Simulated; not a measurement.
Input, command and steps of a relaxation.

```yaml
crystal:
  lattice:
    - [4.1758123832, 0.0, 0.0]
    - [0.0, 4.1758123832, 0.0]
    - [0.0, 0.0, 8.8238061696]
  atoms:
    - { symbol: Pb, position: [0.5, 0.0, 0.1647848322] }
    - { symbol: Pb, position: [0.0, 0.5, 0.8352151678] }
    - { symbol: I, position: [0.5, 0.0, 0.6603461385] }
    - { symbol: I, position: [0.0, 0.5, 0.3396538615] }
    - { symbol: F, position: [0.0, 0.0, 0.0] }
    - { symbol: F, position: [0.5, 0.5, 0.0] }
basis:
  ecutwfc: 420
kpoints:
  mp_grid: { grid: [6, 6, 4] }
hamiltonian:
  xc: pbe
  dispersion: d3bj
scf:
  occupations: { method: gaussian, width: 0.02 }
output:
  forces: true
  stress: true
  eigenvalues: true
relax:
  adjacent_minimum: "off"
  f_tol: 0.01
  max_steps: 30
  cell: { stress_tol: 0.1, fix: [volume] }
```

```bash
dft run input.yaml --threads 1 --pin off --max-ram 2560MiB --backend cpu --events-out ev --progress --plain --runs-dir out
```

Method: DFT PBE+D3(BJ), scalar-relativistic, plane waves, PAW.

The volume is held at 0.97 times that of the relaxed cell.

Of 5 frames 4 are shown, positions in Å and forces in eV/Å; the SCF threshold varies from step to step. Steps run on the plane waves of an earlier cell, with a Pulay correction in the pressure. The basis is chosen afresh for the last frame, the zero of the energies, and at times for earlier ones too; energy and pressure step there, also at an unchanged geometry.

```xyz
6
Lattice="4.1758 0.0000 0.0000 0.0000 4.1758 0.0000 0.0000 0.0000 8.8238" Properties=species:S:1:pos:R:3:forces:R:3 pbc="T T T" step=1 free_energy_over_end_meV_per_atom=1.72 pressure_GPa=1.48
Pb    2.0879    0.0000    1.4540    0.0000    0.0000    0.1250
Pb    0.0000    2.0879    7.3698    0.0000    0.0000   -0.1250
I     2.0879    0.0000    5.8268    0.0000    0.0000   -0.1002
I     0.0000    2.0879    2.9970    0.0000    0.0000    0.1002
F     0.0000    0.0000    0.0000    0.0000    0.0000    0.0000
F     2.0879    2.0879    0.0000    0.0000    0.0000    0.0000
6
Lattice="4.1889 0.0000 0.0000 0.0000 4.1889 0.0000 0.0000 0.0000 8.7687" Properties=species:S:1:pos:R:3:forces:R:3 pbc="T T T" step=2 free_energy_over_end_meV_per_atom=0.82 pressure_GPa=0.60
Pb    2.0945    0.0000    1.4954    0.0000    0.0000   -0.1506
Pb    0.0000    2.0945    7.2734    0.0000    0.0000    0.1506
I     2.0945    0.0000    5.7318    0.0000    0.0000    0.0207
I     0.0000    2.0945    3.0370    0.0000    0.0000   -0.0207
F     0.0000    0.0000    0.0000    0.0000    0.0000    0.0000
F     2.0945    2.0945    0.0000    0.0000    0.0000    0.0000
6
Lattice="4.1957 0.0000 0.0000 0.0000 4.1957 0.0000 0.0000 0.0000 8.7405" Properties=species:S:1:pos:R:3:forces:R:3 pbc="T T T" step=3 free_energy_over_end_meV_per_atom=0.12 pressure_GPa=0.80
Pb    2.0978    0.0000    1.4691    0.0000    0.0000    0.0190
Pb    0.0000    2.0978    7.2714    0.0000    0.0000   -0.0190
I     2.0978    0.0000    5.7226    0.0000    0.0000    0.0270
I     0.0000    2.0978    3.0179    0.0000    0.0000   -0.0270
F     0.0000    0.0000    0.0000    0.0000    0.0000    0.0000
F     2.0978    2.0978    0.0000    0.0000    0.0000    0.0000
6
Lattice="4.2006 0.0000 0.0000 0.0000 4.2006 0.0000 0.0000 0.0000 8.7199" Properties=species:S:1:pos:R:3:forces:R:3 pbc="T T T" step=5 free_energy_over_end_meV_per_atom=0.00 pressure_GPa=0.81
Pb    2.1003    0.0000    1.4670    0.0000    0.0000    0.0053
Pb    0.0000    2.1003    7.2529    0.0000    0.0000   -0.0053
I     2.1003    0.0000    5.7164    0.0000    0.0000   -0.0012
I     0.0000    2.1003    3.0035    0.0000    0.0000    0.0012
F     0.0000    0.0000    0.0000    0.0000    0.0000    0.0000
F     2.1003    2.1003    0.0000    0.0000    0.0000    0.0000
```

It took 58 s on 1 thread of Arm Neoverse V2 (shared host), peak memory 0.49 GiB.

Spin–orbit coupling is left out, which can shift energies with elements as heavy as these.